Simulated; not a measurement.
Runs of the program on LiCl. The structure is cubic, space group Fm-3m (No. 225). The conventional cell has a = 5.130 Å, b = 5.130 Å, c = 5.130 Å, α = 90.00°, β = 90.00°, γ = 90.00°. Cl (site symmetry m-3m) is surrounded by 6 Li at 2.56 Å. Li (site symmetry m-3m) is surrounded by 6 Cl at 2.56 Å.

```tsv
task	level	potentials or basis	cell	k mesh	cutoff (eV)	smearing	basis error allowed	gap on the mesh (eV)	pressure (GPa)	V0 of scaled cells (Å³/atom)	relaxed volume (Å³/atom)	B0 (GPa)
relaxation of cell and atoms	PBE	all-electron LAPW, scalar-relativistic	relaxed	9 × 9 × 9	-	fermi-dirac 0.05 eV	0.001 eV/atom	6.26	0.0	-	17.08	-
relaxation of cell and atoms	LDA	all-electron LAPW, scalar-relativistic	relaxed	9 × 9 × 9	-	fermi-dirac 0.05 eV	0.001 eV/atom	6.54	0.0	-	15.30	-
phonons	LDA	all-electron LAPW, scalar-relativistic	as given	7 × 7 × 7	172	fermi-dirac 0.05 eV	0.001 eV/atom	5.99	-	-	-	-
single point	HSE06	all-electron PAW datasets made for the crystal	as given	6 × 6 × 6	220	fermi-dirac 0.05 eV	-	7.72	-	-	-	-
single point	PBE	all-electron LAPW, scalar-relativistic	as given	6 × 6 × 6	133	fermi-dirac 0.02 eV	0.004 eV/atom	6.33	0.4	-	-	-
relaxation of cell and atoms	revPBE	all-electron LAPW, scalar-relativistic	relaxed	9 × 9 × 9	-	fermi-dirac 0.05 eV	0.001 eV/atom	6.17	0.0	-	(b)	-
relaxation of cell and atoms	BLYP+D3(BJ)	all-electron LAPW, scalar-relativistic	relaxed	9 × 9 × 9	-	fermi-dirac 0.05 eV	0.001 eV/atom	6.99	0.0	-	15.53	-
Born charges and dielectric tensor	PBE	all-electron PAW datasets made for the crystal	as given	9 × 9 × 9	220	fixed	-	6.33	-	-	-	-
equation of state	r2SCAN	all-electron LAPW, scalar-relativistic	as given	9 × 9 × 9	-	fermi-dirac 0.05 eV	0.001 eV/atom	-	-	16.70	-	35
equation of state	PBE	all-electron LAPW, scalar-relativistic	as given	9 × 9 × 9	-	fermi-dirac 0.05 eV	0.0005 eV/atom	-	-	17.08	-	32
single point	LDA	all-electron LAPW, scalar-relativistic	as given	9 × 9 × 9	161	gaussian 0.1 eV	0.001 eV/atom	5.99	(a)	-	-	-
relaxation of cell and atoms	PBE+D3(BJ)	all-electron LAPW, scalar-relativistic	relaxed	9 × 9 × 9	-	fermi-dirac 0.05 eV	0.001 eV/atom	6.65	0.0	-	15.97	-
```

Alike in all rows: no spin polarisation.

**Question.** Fill in the values left out.

**Answer.** (a) -3.2; (b) 18.04.

Caveats: an odd mesh through Γ misses points on the zone boundary, where band edges often lie (some runs); the program warned that the printed levels may be off, so bands, gaps and densities of states are rough (some runs).

Not every run made on this cell is shown here.

Time and hardware: 12 timed runs behind this took 0.93 to 32 s of wall time each (median 6.6 s), on one thread of various AMD EPYC, Arm Neoverse and Intel Xeon processors. Of these: PBE single point, 0.93 s; PBE cell relaxation, 4.7 s; PBE+D3(BJ) cell relaxation, 5.8 s; BLYP+D3(BJ) cell relaxation, 7.1 s; r2SCAN equation of state, 20 s; HSE06 single point, 32 s. Launch command of the longest: `dft run input.yaml --threads 1 --pin off --max-ram 3072MiB --backend cpu --events-out ev --progress --plain --runs-dir out`. The times give a sense of scale, and aren't a controlled comparison. The hosts were shared, and the program was a development build.
